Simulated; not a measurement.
CdCl2 under changes of volume

One of the cells (24.903 Å³/atom); the others are scaled copies at fixed shape and fractional positions:

```
Cd Cl
1.0
     1.92500    1.11140    5.82000
    -1.92500    1.11140    5.82000
     0.00000   -2.22280    5.82000
Cd Cl
1 2
Direct
  0.00000 0.00000 0.00000
  0.75000 0.75000 0.75000
  0.25000 0.25000 0.25000
```

| Property | Result |
| --- | --- |
| Program | unnamed code |
| Functional | LDA |
| Potentials or basis | built-in PAW |
| Cutoff | 420 eV (not typed: the program's choice for these potentials) |
| k mesh | 8 × 8 × 8 |
| Occupations | fermi-dirac, width 0.05 eV |
| Spin | no spin polarisation |

| volume (Å³/atom) | energy over the lowest point (meV/atom) | pressure (GPa) | gap on the mesh (eV) | largest force (eV/Å) |
| --- | --- | --- | --- | --- |
| 23.409 | 0.00 | -0.5 | 3.30 | 0.074 |
| 23.907 | 3.44 | -1.7 | 3.23 | 0.215 |
| 24.405 | ? | ? | ? | ? |
| 24.903 | 20.12 | -3.6 | 3.08 | 0.462 |
| 25.401 | 32.60 | -4.4 | 3.01 | 0.570 |
| 25.899 | 47.42 | -5.1 | 2.94 | 0.668 |
| 26.397 | 64.28 | -5.7 | 2.88 | 0.759 |

**Question.** What does the run at 24.405 Å³/atom give?

**Answer.** Energy over the lowest point 10.28 meV/atom; pressure -2.7 GPa; gap on the mesh 3.15 eV; largest force 0.344 eV/Å.

Worked out: A Birch-Murnaghan fit of order 3 (a polynomial in V^(-2/3)) to the other rows has its minimum at 23.21 Å³/atom, just outside them, with B0 = V·E''(V) = 61 GPa and B' = 4.9 at fixed shape and positions, which overstates the stiffness. It gives 10.28 meV/atom at 24.405 Å³/atom, against the run's 10.28, and -dE/dV = -2.7 GPa, against -2.7. A straight line through the other rows of the gap, of slope -3.54 eV per unit of ln V, gives 3.15 eV, against the run's 3.15.

Energies are extrapolated to zero smearing.

Caveats: the cell's inner coordinates are idealised or old, which leaves forces on the atoms; the PAW data sets come from PBE, with cores solved anew for the run's functional, which leaves a small shift of forces and pressure.

A mesh can miss the band edges. Spin-orbit coupling on Cd is left out.

Cost: 7 timed runs behind this (LDA single point; inputs of 3 atoms) took 3.9 to 6.2 s of wall time each (median 4.5 s), on 2 threads of Intel Xeon at 2.5 GHz (Skylake/Cascade Lake). Launch command: `dft run input.yaml --threads 2 --pin off --max-ram 5632MiB --backend cpu --events-out ev --progress --plain --runs-dir out`. The hosts were shared, so the times are rough. The program was a development build.
